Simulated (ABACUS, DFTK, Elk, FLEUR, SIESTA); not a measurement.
**LiCl: energy against volume and a worked fit**

Space group Fm-3m (No. 225). a = 5.130 Å, b = 5.130 Å, c = 5.130 Å, α = 90.00°, β = 90.00°, γ = 90.00°
```
atom  site  symmetry       x       y       z
  Cl    4b      m-3m  0.5000  0.0000  0.0000
  Li    4a      m-3m  0.0000  0.0000  0.0000
```

The cell was scaled at fixed shape and fractions and run with SIESTA, files PseudoDojo sr-pbesol-0.4.1-standard, DZP (energy shift 0.003 Ry; two zetas on semicore shells); PBEsol, k mesh 9 × 9 × 9 on the cell of 2 atoms, fermi-dirac occupations of 0.05 eV, no spin polarisation, no spin-orbit coupling. Energies are those that the program minimises, any entropy of the smearing included.

| V (Å³/atom) | energy over the lowest row (meV/atom) |
| --- | --- |
| 15.8589 | 1.627 |
| 16.1963 | 0.000 |
| 16.5337 | 0.019 |
| 16.8712 | 1.324 |
| 17.2086 | ? |
| 17.5460 | 7.690 |
| 17.8834 | 12.463 |

Question: Fit the third-order Birch-Murnaghan form, give V0, B0 and B′, and predict the energy left open.

Answer: With y = (V0/V)^(2/3), E = E0 + (9 V0 B0/16) [(y - 1)³ B′ + (y - 1)² (6 - 4y)]. Least squares through the rows shown give V0 = 16.3735 Å³/atom, E0 = -0.178 meV, B0 = 33.74 GPa (1 eV/Å³ = 160.218 GPa) and B′ = 4.04, with a largest miss of 0.035 meV. At V = 17.2086 the form with these constants gives 3.947 meV; the run gave 3.914 meV an atom. Other set-ups at this level, from all their volumes (Å³/atom, GPa): ABACUS, PseudoDojo NC SR 0.4.1 PBEsol standard, plane waves: V0 16.225, B0 35.14; DFTK, PseudoDojo SR PBEsol 0.4.1 standard (PBEsol): V0 16.225, B0 35.13; Elk, all-electron APW+lo, large basis: V0 16.228, B0 35.04; FLEUR, all-electron, FLAPW: V0 16.225, B0 35.06.

Wall time of the runs with 2 atoms in the input, where recorded: PBEsol equation of state in SIESTA, 2.6 min on one thread. They ran on Arm Neoverse V2 or Intel Xeon 6975P-C (Granite Rapids). The hosts were shared with other jobs.
